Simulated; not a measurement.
Crystal: Hf.

```
Hf
1.0
     3.19670    0.00000    0.00000
    -1.59835    2.76842    0.00000
     0.00000    0.00000    5.05780
Hf
2
Direct
  0.66667 0.33333 0.75000
  0.33333 0.66667 0.25000
```

```yaml
Program: an electronic-structure code
Task: relaxation of cell and atoms
Functional: RPBE
Dispersion: D3(BJ)
Potentials_or_basis: all-electron LAPW, scalar-relativistic
Basis_error_allowed: 0.001 eV/atom
k_mesh: 10 × 10 × 5
Occupations: fermi-dirac, width 0.05 eV
Spin: no spin polarisation
```

At the start: volume 22.38 Å³/atom.

Q: How do energy, volume and symmetry change on relaxing?

A: Over 6 steps the energy falls by 371.8 meV/atom and the volume is 18.11 Å³/atom (-19.1 %); space group P6_3/mmc (No. 194, to 0.05 Å).

Step by step:
```
step  energy change (eV)  largest force (eV/Å)  volume (Å³)
   1              0.0000                0.0000        44.76
   2             -0.6726                0.0000        38.59
   3             -0.7387                0.0000        35.62
   4             -0.7437                0.0000        36.25
   5             -0.7437                0.0000        36.22
   6             -0.7437                0.0000        36.22
```

Final structure:
```xyz
2
Lattice="2.9673 0.0000 0.0000 -1.4836 2.5697 0.0000 0.0000 0.0000 4.7496" Properties=species:S:1:pos:R:3 pbc="T T T"
Hf    1.4836    0.8566    3.5622
Hf    0.0000    1.7131    1.1874
```

Caveat: the volume moved by over 15 %; the volume moved by -19 % from the deposited cell, more than functionals usually miss.

Timing: the RPBE+D3(BJ) cell relaxation behind this (2 atoms in its input) needed 62 s of wall time on one thread of Arm Neoverse V1, with a peak memory of 0.35 GiB. Command: `dft run input.yaml --threads 1 --pin off --max-ram 3072MiB --backend cpu --events-out ev --progress --plain --runs-dir out`. The host was shared, so the time is rough. The program was a development build.
